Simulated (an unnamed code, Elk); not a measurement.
**CuCl: how strain makes field gradients**

```xyz
2
Lattice="1.9053 1.1000 3.0543 -1.9053 1.1000 3.0543 0.0000 -2.2000 3.0543" Properties=species:S:1:pos:R:3 pbc="T T T"
Cu    0.0000    0.0000    0.1036
Cl    0.0000    0.0000    6.9244
```

Atom numbers follow the list: Cu1, Cl2.

Structure from Materials Project entry mp-22914 (possibly hypothetical), not relaxed further.

Theory: DFT, PBE, all-electron APW+lo, Dirac cores, scalar-relativistic bands in Elk 11.2.3 with local patches.

Numerical set-up: a Γ-centred 8×8×8 k mesh, Fermi–Dirac smearing of 0.0272 eV, R·Kmax = 8 on the mean sphere radius, lmax = 10, no spin polarisation; local orbitals for empty d or f shells were added to the species files; the unnamed code's LAPW agrees with Elk's plain run of this crystal within 0.15 eV in the gap (where the two part, Elk's levels and gaps are left out).

The strain is applied along the Cartesian axes of the cell as listed (the other components stay zero). Fractional coordinates are held (clamped ions).

The columns are Cartesian components of the electric field gradient at the nuclei, in 10²¹ V/m².

Only quantities that a quadratic follows smoothly over the whole series are listed; rougher ones are left out.

```csv
εzz,Vzz at Cu1,Vzz at Cl2
-0.0300,-0.40,-1.32
-0.0100,0.13,-1.11
0.0000,0.38,-1.02
0.0200,0.85,-0.86
0.0300,1.07,-0.80
```

(1) Fit the series and give the gradient–strain slopes.

(2) One run, at εzz = -0.0200, is withheld. Predict its row.

Results:

(1) Least-squares fits y = p0 + p1 x + p2 x² to the rows give Vzz at Cu1: p1 = 24.5, p2 = -50; Vzz at Cl2: p1 = 8.7, p2 = -45. The slopes p1 are in 10²¹ V/m² per unit strain, for clamped ions.

(2) The fits give -0.13, -1.21; the run gave -0.13, -1.21.

Wall times with 2 atoms in the input: unnamed code, 31 s, on one thread of Arm Neoverse N1 or Arm Neoverse V2 (where recorded). Some hosts were shared, so the times are rough. The unnamed code was a development build.
